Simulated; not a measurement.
## CdSnAs2 under changes of volume

One of the cells (28.431 Å³/atom); the others are scaled copies at fixed shape and fractional positions:

```
Sn Cd As
1.0
    -3.07305    3.07305    6.02116
     3.07305   -3.07305    6.02116
     3.07305    3.07305   -6.02116
Sn Cd As
2 2 4
Direct
  0.50000 0.50000 0.00000
  0.25000 0.75000 0.50000
  0.75000 0.25000 0.50000
  0.00000 0.00000 0.00000
  0.87500 0.37964 0.00464
  0.12964 0.12500 0.50464
  0.37500 0.87036 0.99536
  0.62036 0.62500 0.49536
```

The cell is a database's computed one.

| Quantity | Value |
| --- | --- |
| Program | unnamed code |
| Functional | PBEsol |
| Potentials or basis | built-in PAW |
| Cutoff | 420 eV (not typed: the program's choice for these potentials) |
| k mesh | 6 × 6 × 6 |
| Occupations | fermi-dirac, width 0.05 eV |
| Spin | no spin polarisation |

| volume (Å³/atom) | energy over the lowest point (meV/atom) | pressure (GPa) | largest force (eV/Å) |
| --- | --- | --- | --- |
| 26.725 | 10.57 | 2.8 | 0.260 |
| 27.294 | 2.99 | 1.5 | 0.222 |
| 27.862 | 0.00 | 0.2 | 0.186 |
| 28.431 | 1.09 | -0.8 | 0.153 |
| 28.999 | 5.81 | -1.8 | 0.122 |
| 29.568 | 13.77 | -2.7 | 0.093 |
| 30.137 | ? | ? | ? |

Task: What does the run at 30.137 Å³/atom give?

Result: Energy over the lowest point 24.60 meV/atom; pressure -3.4 GPa; largest force 0.066 eV/Å.

Worked out: A Birch-Murnaghan fit of order 3 (a polynomial in V^(-2/3)) to the other rows has its minimum at 27.99 Å³/atom with B0 = V·E''(V) = 55 GPa and B' = 4.7 at fixed shape and positions, which overstates the stiffness. It gives 24.62 meV/atom at 30.137 Å³/atom, against the run's 24.60, and -dE/dV = -3.4 GPa, against -3.4.

Energies are extrapolated to zero smearing.

Caveats: the PAW data sets come from PBE, with cores solved anew for the run's functional, which leaves a small shift of forces and pressure.

Cost: 7 timed runs behind this (PBEsol single point; inputs of 8 atoms) took 6.9 to 10 s of wall time each (median 7.2 s), on 4 threads of Intel Xeon Platinum 8488C (Sapphire Rapids). Launch command: `dft run input.yaml --threads 4 --pin off --max-ram 11264MiB --backend cpu --events-out ev --progress --plain --runs-dir out`. The hosts were shared, so the times are rough. The program was a development build.
